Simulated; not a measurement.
# LuVO4: further runs on the relaxed cell

One table from this session's results is given with a row withheld; the runs are named, their logs left out.

Method: DFT PBE, scalar-relativistic, plane waves, PAW.

2 further runs of the same task are left out: 2 set aside as unsound or not needed.

## The structure to begin with

It takes space group I4_1/amd (No. 141, tetragonal). The conventional cell has a = 7.091 Å, b = 7.091 Å, c = 6.257 Å, α = 90.00°, β = 90.00°, γ = 90.00°. Around Lu (site symmetry -4m2) lie 8 O at 2.27 to 2.43 Å. V (site symmetry -4m2) has 4 O at 1.72 Å as nearest neighbours. Around O (site symmetry m) lie 1 V at 1.72 Å and 2 Lu at 2.27 to 2.43 Å.

As a file:

```cif
data_structure
_symmetry_space_group_name_H-M 'P 1'
_symmetry_Int_Tables_number 1
_cell_length_a 5.9102
_cell_length_b 5.9102
_cell_length_c 5.9102
_cell_angle_alpha 106.270
_cell_angle_beta 106.270
_cell_angle_gamma 116.082
_cell_volume 157.32
loop_
_atom_site_label
_atom_site_type_symbol
_atom_site_fract_x
_atom_site_fract_y
_atom_site_fract_z
_atom_site_occupancy
Lu1 Lu 0.75000 0.25000 0.50000 1
Lu2 Lu 0.00000 0.00000 0.00000 1
V1 V 0.50000 0.50000 0.00000 1
V2 V 0.25000 0.75000 0.50000 1
O1 O 0.51142 0.32481 0.18661 1
O2 O 0.07481 0.38821 0.31339 1
O3 O 0.13821 0.32481 0.81339 1
O4 O 0.07481 0.76142 0.68661 1
O5 O 0.23858 0.92519 0.31339 1
O6 O 0.67519 0.48858 0.81339 1
O7 O 0.61179 0.92519 0.68661 1
O8 O 0.67519 0.86179 0.18661 1
```

This cell was relaxed beforehand with the same method: volume 13.11 Å³/atom, gap on the mesh 2.90 eV.

Set-up of the first run:

Contents of input.yaml:

```yaml
crystal:
  lattice:
    - [-3.5098718337, 3.5098718337, 3.0967042457]
    - [3.5098718337, -3.5098718337, 3.0967042457]
    - [3.5098718337, 3.5098718337, -3.0967042457]
  atoms:
    - { symbol: Lu, position: [0.75, 0.25, 0.5] }
    - { symbol: Lu, position: [0.0, 0.0, 0.0] }
    - { symbol: V, position: [0.5, 0.5, 0.0] }
    - { symbol: V, position: [0.25, 0.75, 0.5] }
    - { symbol: O, position: [0.5114228674, 0.3248148855, 0.1866079819] }
    - { symbol: O, position: [0.0748148855, 0.3882069036, 0.3133920181] }
    - { symbol: O, position: [0.1382069036, 0.3248148855, 0.8133920181] }
    - { symbol: O, position: [0.0748148855, 0.7614228674, 0.6866079819] }
    - { symbol: O, position: [0.2385771326, 0.9251851145, 0.3133920181] }
    - { symbol: O, position: [0.6751851145, 0.4885771326, 0.8133920181] }
    - { symbol: O, position: [0.6117930964, 0.9251851145, 0.6866079819] }
    - { symbol: O, position: [0.6751851145, 0.8617930964, 0.1866079819] }
basis:
  ecutwfc: 420
kpoints:
  mp_grid: { grid: [6, 6, 6] }
hamiltonian:
  xc: pbe
scf:
  occupations: { method: gaussian, width: 0.02 }
output:
  forces: true
  stress: true
  eigenvalues: true
relax:
  adjacent_minimum: "off"
  f_tol: 0.01
  max_steps: 30
  cell: { stress_tol: 0.1, fix: [volume] }
```

Run with:

```bash
> dft run input.yaml --threads 4 --pin off --max-ram 10240MiB --backend cpu --events-out ev --progress --plain --runs-dir out
```

Among the steps run: Point at V/V0 = 0.97; Point at V/V0 = 1.03; Volume × 0.94; Volume × 1.06; The cell scaled to 0.91 of its volume; The cell scaled to 1.10 of its volume; Point at V/V0 = 0.88.

One of the session's tables, all rows but one given; the rest of the session is left out.

It belongs to the step «Fit of the equation of state». 

| volume (Å³/atom) | energy above the lowest point (meV/atom) | pressure (GPa) | gap on the mesh (eV) |
| --- | --- | --- | --- |
| 11.536 | 101.2 | 23.32 | 3.03 |
| 11.930 | 53.4 | 15.88 | 3.00 |
| 12.323 | 22.3 | 9.63 | 2.96 |
| 12.716 | ? | ? | ? |
| 13.110 | 0.0 | 0.02 | 2.90 |
| 13.503 | 4.5 | -3.57 | 2.88 |
| 13.896 | 16.9 | -6.49 | 2.87 |
| 14.421 | 43.2 | -9.43 | 2.86 |

Estimate the missing values for volume (Å³/atom) = 12.716.

Worked estimate for «energy above the lowest point (meV/atom)». A straight line through the neighbours (12.323, 22.3) and (13.110, 0.0) gives 22.3 + (0.0 − 22.3) × (12.716 − 12.323) / (13.110 − 12.323) = 11.2; a parabola fitted to 4 rows on both sides gives 5.2.

The run gave: energy above the lowest point (meV/atom): 5.2; pressure (GPa): 4.39; gap on the mesh (eV): 2.92. In «energy above the lowest point (meV/atom)» the line misses by +6.0 and the parabola by 0.0.

Wall-clock times with 12 atoms in the input, where recorded: PBE fixed-volume relaxation (7 runs), 31 to 55 s each; PBE cell relaxation, 47 s. They ran on 4 threads of Arm Neoverse V1. This isn't a like-for-like benchmark. The hosts were shared, and the program was a development build.
